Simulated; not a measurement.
# K$_{2}$OsCl$_{6}$: input and output

Input file of the program:

```yaml
crystal:
  lattice:
    - [0.0, 4.823226, 4.823226]
    - [4.823226, 0.0, 4.823226]
    - [4.823226, 4.823226, 0.0]
  atoms:
    - { symbol: K, position: [0.25, 0.25, 0.25] }
    - { symbol: K, position: [0.75, 0.75, 0.75] }
    - { symbol: Os, position: [0.0, 0.0, 0.0] }
    - { symbol: Cl, position: [0.757, 0.243, 0.243] }
    - { symbol: Cl, position: [0.243, 0.757, 0.243] }
    - { symbol: Cl, position: [0.243, 0.757, 0.757] }
    - { symbol: Cl, position: [0.757, 0.243, 0.757] }
    - { symbol: Cl, position: [0.243, 0.243, 0.757] }
    - { symbol: Cl, position: [0.757, 0.757, 0.243] }
  symmetry: { tolerance: 0.0003 }
kpoints:
  mp_grid: { grid: [6, 6, 6], shift: [0, 0, 0] }
  band_path:
    path:
      - [0.0, 0.0, 0.0]
      - [0.5, 0.0, 0.5]
      - [0.625, 0.25, 0.625]
      - [0.375, 0.375, 0.75]
      - [0.0, 0.0, 0.0]
      - [0.5, 0.5, 0.5]
      - [0.5, 0.25, 0.75]
      - [0.5, 0.0, 0.5]
    npoints: 8
magnetization:
  spin_polarized: false
scf:
  occupations: { method: fermi_dirac }
  lower_state_search: "off"
  max_iter: 200
hamiltonian:
  pseudopotentials: { kind: paw }
  xc: pbe
basis:
  ecutwfc: 420
  fft_grid_basis: typed
output:
  forces: true
  stress: true
  eigenvalues: true
  bader: true
  populations: true
  elf: true
  write_potential: true
  volumetric_format: npy
  dos:
    e_range: [-12, 8]
    de: 0.05
    projected: { site_lists: { Cl: [Cl], K: [K], Os: [Os] } }
checkpoint:
  read: saved_state
```

The saved state is an earlier solution for the same cell, perhaps on another mesh. 

Output (shortened):

```
SCF iter   1: F=—  Δρ=2.99e-4  dr2=2.35e-4
SCF iter   2: F=—  Δρ=2.62e-4  dr2=2.20e-4
SCF iter   3: F=—  Δρ=3.79e-5  dr2=3.77e-6
SCF iter   4: F=—  Δρ=1.68e-5  dr2=1.61e-6
SCF iter   5: F=—  Δρ=1.16e-5  dr2=6.57e-7
SCF iter   6: F=-20947.3999 eV  Δρ=2.63e-6  dr2=1.45e-8
Free energy (F): -20947.3999 eV
Harris-Foulkes:  -20947.3999 eV  (|F-HF|=1.64e-9)
Internal energy: -20947.1296 eV  (E = F + TS)
E sigma→0 (E₀):  -20947.2647 eV
Entropy (-TS):   -0.2703 eV (-30.028 meV/atom)
Fermi energy:    4.7118 eV
--- Per-component energies (eV) ---
  E_band       = -659.2455
  E_kinetic    = 2037.8102
  E_local      = -4994.9198  (includes V_loc(G=0)·N_el)
  E_nonlocal   = 193.9684
  E_hartree    = 1847.8596
  E_xc         = -1178.6581
  E_vxc        = -1344.3464  (∫ρ·V_xc dr)
  E_paw        = -14530.5143  (= ΣΔE_a)
  E_vpaw       = -247.4720  (= ΣTr[D̂ρ^β])
  E_aug_tail   = 0.0005  (compensation charges beyond the density's cutoff)
  E_ewald      = -4322.6760
  E_smearing   = -0.2703  (= −TS)
--- Forces (eV/Å), atoms counted from 1 ---
  atom   1  K      0.0000     0.0000     0.0000
  atom   2  K      0.0000     0.0000     0.0000
  atom   3  Os     0.0000     0.0000     0.0000
  atom   4  Cl    -0.1393     0.0000     0.0000
  atom   5  Cl     0.0000    -0.1393     0.0000
  atom   6  Cl     0.1393     0.0000     0.0000
  atom   7  Cl     0.0000     0.1393     0.0000
  atom   8  Cl     0.0000     0.0000    -0.1393
  atom   9  Cl     0.0000     0.0000     0.1393
--- Stress (GPa, compression-positive) ---
        1.2215       0.0000       0.0000
        0.0000       1.2215       0.0000
        0.0000       0.0000       1.2215
  P = ⅓ Tr σ = 1.2215 GPa (12.215 kbar)
--- Löwdin populations: 9 sites ---
  site symbol       q [e]
     0      K      8.2687
     1      K      8.2687
     2     Os     15.0733
     3     Cl      7.3430
     4     Cl      7.3430
     5     Cl      7.3430
     6     Cl      7.3430
     7     Cl      7.3430
     8     Cl      7.3430
  spilling = 0.0044 (of n_electrons = 76.0000)
--- Bader charges: 9 sites ---
  site symbol  charge [e]  shift [e]
     0      K      0.8715     0.0000
     1      K      0.8715     0.0000
     2     Os      1.3374     0.0087
     3     Cl     -0.5134     0.0014
     4     Cl     -0.5134     0.0014
     5     Cl     -0.5134     0.0014
     6     Cl     -0.5134     0.0014
     7     Cl     -0.5134     0.0014
     8     Cl     -0.5134     0.0014
```

Origin: a database entry at a rescaled volume. Caveats: many states at the Fermi level without spin polarisation, so a magnetic state may lie lower.

Cost: the run behind this (9 atoms in its input) took 66 s of wall time on one thread (processor not recorded). The program was a development build.
